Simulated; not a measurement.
The system is HgS.

```
Hg S
1.0
     0.00000    2.79076    2.79076
     2.79076    0.00000    2.79076
     2.79076    2.79076    0.00000
Hg S
1 1
Direct
  0.00000 0.00000 0.00000
  0.50000 0.50000 0.50000
```

Measurements of this composition are mostly on another form, of space group No. 152.

| Item | Value |
| --- | --- |
| Program | unnamed code |
| Task | relaxation of cell and atoms |
| Functional | PBE |
| Dispersion | D4 |
| Potentials or basis | built-in PAW |
| Cutoff | 420 eV (not typed: the program's choice for these potentials) |
| k mesh | 8 × 8 × 8 |
| Occupations | fermi-dirac, width 0.05 eV |
| Spin | no spin polarisation |

At the start: volume 21.74 Å³/atom.

Task: How do energy, volume and symmetry change on relaxing?

Result: It ends after 5 steps and the volume is 20.69 Å³/atom (-4.8 %); space group Fm-3m (No. 225, to 0.05 Å).

Step by step:
```tsv
step	energy change (eV)	largest force (eV/Å)	volume (Å³)
1	0.0000	0.0000	43.47
2	-0.0125	0.0000	40.02
3	-0.0233	0.0000	41.51
4	-0.0234	0.0000	41.38
5	-0.0229	0.0000	41.38
```

Final structure:
```yaml
crystal:
  lattice:
    - [0.00000, 2.74527, 2.74527]
    - [2.74527, 0.00000, 2.74527]
    - [2.74527, 2.74527, 0.00000]
  atoms:
    - { symbol: Hg, position: [0.00000, 0.00000, 0.00000] }
    - { symbol: S, position: [0.50000, 0.50000, 0.50000] }
```

Caveat: the plane-wave basis is chosen anew once the cell has moved, so the energies of steps on either side of that aren't comparable.

Time and hardware: the PBE+D4 cell relaxation behind this (2 atoms in its input) needed 2.8 s of wall time on 2 threads of Arm Neoverse V2, with a peak memory of 0.3 GiB. Launch command: `dft run input.yaml --threads 2 --pin off --max-ram 5632MiB --backend cpu --events-out ev --progress --plain --runs-dir out`. The host was shared, and the program was a development build.
